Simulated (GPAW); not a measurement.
# SnS2 (Berndtite-2T) (P-3m1) in GPAW: settings compared, part 2 of 2

GPAW 26.7.0.

### Step 5. Band structure, vdW-DF2, spin-orbit coupling, no magnetisation

Contents of run.py:

```python
import numpy as np
from ase.dft.bandgap import bandgap
from ase.io import read, write
from gpaw import GPAW, PW
from gpaw.spinorbit import soc_eigenstates

atoms = read('SnS2.xyz')

calc = GPAW(mode=PW(600),
            xc={'name': 'vdW-DF2', 'backend': 'libvdwxc'},
            kpts={'size': (6, 6, 3), 'gamma': True},
            occupations={'name': 'fermi-dirac', 'width': 0.05},
            nbands=24,
            convergence={'density': 1e-05, 'energy': 1e-05},
            maxiter=150,
            txt='gpaw.txt')
atoms.calc = calc
energy = atoms.get_potential_energy()
forces = atoms.get_forces()
calc.write('gs.gpw')
write('result.traj', atoms)
print(f'Energy: {energy:.6f} eV')
print('Forces (eV/A):')
print(forces.round(4))
print('Fermi level:', round(calc.get_fermi_level(), 4), 'eV')
print(f'Gap: {bandgap(calc)[0]:.4f} eV, direct: {bandgap(calc, direct=True)[0]:.4f} eV')

path = atoms.cell.bandpath('GMKGALHA,LM,KH', npoints=80, eps=1e-4)
bs_calc = calc.fixed_density(kpts=path, symmetry='off', nbands=38,
                             convergence={'bands': 'CBM+6.0', 'eigenstates': 1e-6}, txt='bands.txt')
bs = bs_calc.band_structure()
bs.write('bs.json')
print(f'Gap on the path: {bandgap(bs_calc)[0]:.4f} eV')

soc = soc_eigenstates(bs_calc, theta=90, phi=45)
np.savetxt('soc_bands.dat', soc.eigenvalues(), fmt='%.4f')
mesh = soc_eigenstates('gs.gpw', theta=90, phi=45)
np.savetxt('soc_mesh.dat', mesh.eigenvalues(), fmt='%.4f')
print('Fermi level with spin-orbit coupling:', round(mesh.fermi_level, 4), 'eV')
```

Contents of SnS2.xyz:

```xyz
3
Lattice="3.6390000000 0.0000000000 0.0000000000 -1.8195000000 3.1514664444 0.0000000000 0.0000000000 0.0000000000 5.8680000000" Properties=species:S:1:pos:R:3 pbc="T T T"
Sn     0.0000000000      0.0000000000      0.0000000000
S      1.8195000002      1.0504888147      4.4010000000
S     -0.0000000002      2.1009776297      1.4670000000
```

Potentials or basis: GPAW PAW data sets (gpaw-data 1.2.1), pw.

Launch:

```bash
OMP_NUM_THREADS=1 python run.py
```

Hardware: 1 thread of Intel Xeon 6975P-C (Granite Rapids), shared host.

Results (log left out):

```
Free energy             : -178.7975 eV
Largest force           : 0.856 eV/Å
Band gap on the k mesh  : 1.42 eV, indirect (least direct gap 1.85 eV)
Band gap along the path : 1.41 eV, indirect (least direct gap 1.85 eV)
```

Forces on the atoms (eV/Å):
```
Sn   0.000  0.000  0.000
S    0.000  0.000 -0.856
S    0.000  0.000  0.856
```

Levels at the corners of the path, in eV from the valence-band top:
| point | band 24 | band 25 | band 26 | band 27 | band 28 | band 29 |
| --- | --- | --- | --- | --- | --- | --- |
| Γ | -0.35 | -0.01 | -0.01 | 1.84 | 1.84 | 3.82 |
| M | -1.06 | -0.31 | -0.31 | 1.72 | 1.72 | 4.59 |
| K | -1.43 | -1.42 | -1.42 | 1.96 | 1.96 | 6.91 |
| Γ | -0.35 | -0.01 | -0.01 | 1.84 | 1.84 | 3.82 |
| A | -0.26 | -0.21 | -0.21 | 3.04 | 3.04 | 3.88 |
| L | -0.77 | -0.66 | -0.66 | 1.48 | 1.48 | 4.77 |
| H | -0.36 | -0.35 | -0.35 | 3.00 | 3.00 | 5.32 |
| A | -0.26 | -0.21 | -0.21 | 3.04 | 3.04 | 3.88 |
| L | -0.77 | -0.66 | -0.66 | 1.48 | 1.48 | 4.77 |
| M | -1.06 | -0.31 | -0.31 | 1.72 | 1.72 | 4.59 |
| K | -1.43 | -1.42 | -1.42 | 1.96 | 1.96 | 6.91 |
| H | -0.36 | -0.35 | -0.35 | 3.00 | 3.00 | 5.32 |

Caveat: spin-orbit coupling was added after a scalar SCF, so levels and gaps hold it while energy, forces, pressure and moments don't; this program's spin-orbit splittings come out too wide for heavy elements; the PAW data sets were made with another functional, which shifts forces and pressure a little.

### Step 6. Band structure, RPBE, spin-orbit coupling, no magnetisation

run.py, as its differences from that of step 5:

```diff
@@ -3,2 +3,3 @@
 from ase.io import read, write
+from ase.units import GPa
 from gpaw import GPAW, PW
@@ -9,3 +10,3 @@
 calc = GPAW(mode=PW(600),
-            xc={'name': 'vdW-DF2', 'backend': 'libvdwxc'},
+            xc='RPBE',
             kpts={'size': (6, 6, 3), 'gamma': True},
@@ -19,2 +20,3 @@
 forces = atoms.get_forces()
+stress = atoms.get_stress()
 calc.write('gs.gpw')
@@ -24,2 +26,3 @@
 print(forces.round(4))
+print('Stress (GPa):', (stress / GPa).round(3))
 print('Fermi level:', round(calc.get_fermi_level(), 4), 'eV')
@@ -34,5 +37,5 @@
 
-soc = soc_eigenstates(bs_calc, theta=90, phi=45)
+soc = soc_eigenstates(bs_calc, theta=90, phi=0)
 np.savetxt('soc_bands.dat', soc.eigenvalues(), fmt='%.4f')
-mesh = soc_eigenstates('gs.gpw', theta=90, phi=45)
+mesh = soc_eigenstates('gs.gpw', theta=90, phi=0)
 np.savetxt('soc_mesh.dat', mesh.eigenvalues(), fmt='%.4f')
```

SnS2.xyz is that of step 5.

Potentials or basis: the program's PAW data sets (release 1.2.1) made for this functional, pw.

Launch:

```bash
OMP_NUM_THREADS=1 python run.py
```

gpaw.txt:

```text
__  _  _
 | _ |_)|_||  |
 |__||  | ||/\| - 26.7.0

Input parameters:
  mode=PW(ecut=600.0),
  convergence={'density': 1e-05, 'energy': 1e-05},
  kpts=MonkhorstPack(size=(6, 6, 3), gamma=True),
  maxiter=150,
  nbands=24,
  occupations=Occupations(name='fermi-dirac', width=0.05),
  xc=XC(name='RPBE')

Diagonalizing LCAO Hamiltonian
Converting LCAO to pw mode

            S

         S

       Sn

Atoms  # Å, Bohr magnetons
|   | symbol |         x |        y |        z |    initial magnetic moments |
|---|--------|-----------|----------|----------|-----------------------------|
| 0 |     Sn |  0.000000 | 0.000000 | 0.000000 | ( 0.0000,  0.0000,  0.0000) |
| 1 |      S |  1.819500 | 1.050489 | 4.401000 | ( 0.0000,  0.0000,  0.0000) |
| 2 |      S | -0.000000 | 2.100978 | 1.467000 | ( 0.0000,  0.0000,  0.0000) |

Unit cell  # Å
| periodic |         x |        y |        z |  lengths |     angles |
|----------|-----------|----------|----------|----------|------------|
|      yes |  3.639000 | 0.000000 | 0.000000 | 3.639000 |  90.000000 |
|      yes | -1.819500 | 3.151466 | 0.000000 | 3.639000 |  90.000000 |
|      yes |  0.000000 | 0.000000 | 5.868000 | 5.868000 | 120.000000 |

Number of symmetries: 12
Symmetry operations  # r_c * U_cc + t_c -> r_c
|    | kind |            matrix            |
|----|------|------------------------------|
|  0 |  σ   |  1, 1, 0,  0,-1, 0,  0, 0, 1 |
|  1 |  S6  |  1, 1, 0, -1, 0, 0,  0, 0,-1 |
|  2 |  E   |  1, 0, 0,  0, 1, 0,  0, 0, 1 |
[... 140 lines left out ...]

SCF iterations
|iter     | |      energy | eigst |  dens |
|---------|-|-------------|-------|-------|
|iter:   1| |  -12.754974 | +0.14 |       |
|iter:   2| |  -12.662101 | -1.76 | -1.13 |
|iter:   3| |  -12.343049 | -1.59 | -1.17 |
|iter:   4| |  -12.311082 | -2.40 | -1.62 |
|iter:   5| |  -12.311851 | -3.85 | -2.00 |
|iter:   6| |  -12.312186 | -3.90 | -2.30 |
|iter:   7| |  -12.312207 | -5.53 | -3.33 |
|iter:   8| |  -12.312211c| -6.60 | -3.86 |
|iter:   9| |  -12.312212c| -7.52c| -4.45 |
|iter:  10| |  -12.312212c| -8.07c| -5.26c|

Converged in 10 steps
Energy contributions relative to reference atoms: (reference = -189742.406498)

Energy contributions:
  Kinetic:          26.779468
  Coulomb:         -24.016283
  Zero:              0.115839
  External:          0.000000
  Xc:              -15.191236
  Entropy:          -0.000000
  Spinorbit:         0.000000
  ----------------------------
  Free energy:     -12.312212
  Extrapolated:    -12.312212

dipole moment: (-6.023159, -10.432418, -19.425061)  # |e|*Ang

Fermi level: 5.633
Eigenvalues  # (at kpt = [0.000, 0.000, 0.000])
| band index |      eig [eV] | occ [0-2] |
|------------|---------------|-----------|
|          0 |       -16.128 |     2.000 |
|        ... |               |           |
|          5 |        -8.977 |     2.000 |
|          6 |        -6.910 |     2.000 |
|          7 |        -0.727 |     2.000 |
|          8 |         4.222 |     2.000 |
|          9 |         4.222 |     2.000 |
|         10 |         4.496 |     2.000 |
[... 8 lines left out ...]
|         19 |        14.364 |     0.000 |
|         20 |        15.838 |     0.000 |
|        ... |               |           |
|         23 |        16.670 |     0.000 |

Gap: 1.537 eV
Transition (v -> c):
  (s=0, k=0, n=12, [0.00, 0.00, 0.00]) -> (s=0, k=16, n=13, [0.50, 0.50, 0.33])
Direct/indirect transitions are different
Direct gap: 2.095 eV
Transition at: (s=0, k=16, n=12, [0.50, 0.50, 0.33])

Forces  # eV/Ang
|        x |       y |        z |
|----------|---------|----------|
|  0.00000 | 0.00000 |  0.00000 |  # Sn   0
| -0.00000 | 0.00000 | -0.24007 |  # S    1
|  0.00000 | 0.00000 |  0.24007 |  # S    2

Stress tensor  # eV/Ang^3
|         x |         y |         z |
|-----------|-----------|-----------|
| -0.038720 |  0.000000 |  0.000000 |
|  0.000000 | -0.038720 | -0.000000 |
|  0.000000 | -0.000000 | -0.036643 |

# Writing to gs.gpw (mode='')
```

bands.txt:

```text
Diagonalizing LCAO Hamiltonian
Converting LCAO to pw mode
convergence criteria:
- Maximum integral of absolute [eigenst]ate change: 1e-06 eV^2 / valence electron
maximum number of iterations: 150

SCF iterations
|iter     | |      energy | eigst |  dens |
|---------|-|-------------|-------|-------|
|iter:   1| |             | +1.02 |       |
[... 85 lines left out ...]
         [0.5       , 0.        , 0.        ],
         [0.33333333, 0.33333333, 0.        ],
         [0.33333333, 0.33333333, 0.08333333],
         [0.33333333, 0.33333333, 0.16666667],
         [0.33333333, 0.33333333, 0.25      ],
         [0.33333333, 0.33333333, 0.33333333],
         [0.33333333, 0.33333333, 0.41666667],
         [0.33333333, 0.33333333, 0.5       ]])),
  maxiter=150,
  nbands=38,
  occupations=Occupations(name='fermi-dirac', width=0.05),
  symmetry=Symmetry(point_group=False, time_reversal=False),
  xc=XC(name='RPBE')
```

Results:

- Free energy: -12.3122 eV
- Pressure: 6.1 GPa
- Largest force: 0.240 eV/Å
- Band gap on the k mesh: 1.53 eV, indirect (least direct gap 2.09 eV)
- Band gap along the path: 1.52 eV, indirect (least direct gap 2.04 eV)

Forces on the atoms (eV/Å):
```
Sn   0.000  0.000  0.000
S    0.000  0.000 -0.240
S    0.000  0.000  0.240
```

Stress tensor (GPa, compression positive):
```
6.20 0.00 0.00
0.00 6.20 0.00
0.00 0.00 5.87
```

Levels at the corners of the path, in eV from the valence-band top:
```csv
point,band 22,band 23,band 24,band 25,band 26,band 27,band 28,band 29,band 30,band 31
Γ,-0.41,-0.37,-0.37,-0.01,-0.01,2.10,2.10,3.70,3.70,5.28
M,-2.55,-1.02,-1.02,-0.32,-0.32,1.79,1.79,4.54,4.55,6.02
K,-3.22,-1.41,-1.41,-1.41,-1.41,2.13,2.13,6.88,6.88,7.12
Γ,-0.41,-0.37,-0.37,-0.01,-0.01,2.10,2.10,3.70,3.70,5.28
A,-0.68,-0.28,-0.28,-0.23,-0.23,3.20,3.20,3.77,3.77,5.04
L,-1.82,-0.75,-0.75,-0.66,-0.66,1.58,1.58,4.77,4.77,5.62
H,-3.59,-0.38,-0.38,-0.36,-0.36,3.13,3.13,5.33,5.33,5.55
A,-0.68,-0.28,-0.28,-0.23,-0.23,3.20,3.20,3.77,3.77,5.04
L,-1.82,-0.75,-0.75,-0.66,-0.66,1.58,1.58,4.77,4.77,5.62
M,-2.55,-1.02,-1.02,-0.32,-0.32,1.79,1.79,4.54,4.55,6.02
K,-3.22,-1.41,-1.41,-1.41,-1.41,2.13,2.13,6.88,6.88,7.12
H,-3.59,-0.38,-0.38,-0.36,-0.36,3.13,3.13,5.33,5.33,5.55
```

Caveat: spin-orbit coupling was added after a scalar SCF, so levels and gaps hold it while energy, forces, pressure and moments don't; this program's spin-orbit splittings come out too wide for heavy elements; this functional lacks dispersion, which binds the layers, so the pressure and a relaxed spacing across them are unreliable.

### Step 7. The runs side by side

| task | level | potentials or basis | spin | data set | band path | band points | spin axis theta (degrees) | spin axis phi (degrees) | gap on the mesh (eV) | largest force (eV/Å) |
| --- | --- | --- | --- | --- | --- | --- | --- | --- | --- | --- |
| equation of state | PBE | JTH PAW 2.0, PBE, pw | off | S jth, Sn jth | - | - | - | - | - | - |
| band structure | vdW-DF2 | GPAW PAW data sets (gpaw-data 1.2.1), pw | SOC, no magnetisation | - | GMKGALHA,LM,KH | 80 | 90 | 45 | 1.42 | 0.86 |
| band structure | RPBE | the program's PAW data sets (release 1.2.1) made for this functional, pw | SOC, no magnetisation | - | GMKGALHA,LM,KH | 80 | 90 | 0 | 1.53 | 0.24 |

Alike in all rows: cell as given; k mesh 6 × 6 × 3; cutoff (eV) 600; smearing fermi-dirac 0.05 eV.

Caveats: this functional lacks dispersion, which binds the layers, so the pressure and a relaxed spacing across them are unreliable (some runs); spin-orbit coupling was added after a scalar SCF, so levels and gaps hold it while energy, forces, pressure and moments don't (some runs); this program's spin-orbit splittings come out too wide for heavy elements (some runs); the program truncates these outside data sets (some runs); the PAW data sets were made with another functional, which shifts forces and pressure a little (some runs).

Total energies depend on the potentials used, so only differences within one code and one set of settings carry meaning.
